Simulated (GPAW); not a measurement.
Runs of GPAW 26.7.0 on ZrB2. The structure is hexagonal, space group P6/mmm (No. 191). The conventional cell has a = 3.170 Å, b = 3.170 Å, c = 3.533 Å, α = 90.00°, β = 90.00°, γ = 120.00°. Around Zr (site symmetry 6/mmm) lie 12 B at 2.54 Å. B (site symmetry -6m2) is surrounded by 3 B at 1.83 Å. 

```csv
task,level,potentials or basis,cell,k mesh,cutoff (eV),smearing,maxiter,fermi k mesh,convergence,optimizer,fmax,mesh quality,gap on the mesh (eV),pressure (GPa)
single point,PBEsol,"PAW data sets generated in the run's folder for this functional, pw","atoms moved at random, drawn with an rms of 0.05 Å",10 × 10 × 8,800,fermi-dirac 0.05 eV,150,-,-,-,-,not flagged,none,-3.8
single point,PBEsol,"PAW data sets generated in the run's folder for this functional, pw",as given,10 × 10 × 8,800,fermi-dirac 0.05 eV,150,-,-,-,-,not flagged,none,(a)
Fermi surface,PBE+D3(op),"GPAW PAW data sets (gpaw-data 1.2.1), pw",as given,5 × 5 × 4,680,fermi-dirac 0.01 eV,150,8 × 8 × 6,-,-,-,coarse,none,-4.6
single point,PBE,"GPAW PAW data sets (gpaw-data 1.2.1), pw",as given,8 × 8 × 6,650,fermi-dirac 0.05 eV,120,-,default,-,-,not flagged,none,-0.1
relaxation of cell and atoms,PBEsol,"PAW data sets generated in the run's folder for this functional, pw",relaxed to 20 GPa,7 × 7 × 6,800,fermi-dirac 0.05 eV,150,-,density=1e-05 forces=0.0001,BFGS,0.02 eV/Å,not flagged,none,19.9
```

Alike in all rows: no spin polarisation.

Question: Estimate the missing entries.

Answer: (a) -4.8.

Caveats: some runs use coarse meshes; the cutoff is short for stress and forces, so pressures can be off by a GPa or more (some runs); pairwise dispersion overbinds metals, which lowers pressure and volume (some runs); the real-space grid changes only in steps as the cell moves (some runs).

A k mesh can miss the band edges, and the runs leave out spin-orbit coupling on Zr.

A gap of «none» marks a metal or a gap under the smearing width.

Cost: 5 timed runs behind this took 19 s to 7.4 min of wall time each (median 92 s), on one thread of various Arm Neoverse and Intel Xeon processors. Of these: PBE single point, 19 s; PBEsol cell relaxation, 97 s; PBEsol single point (2 runs), 92 s to 7.4 min each. This isn't a like-for-like benchmark. The hosts were shared with other jobs.
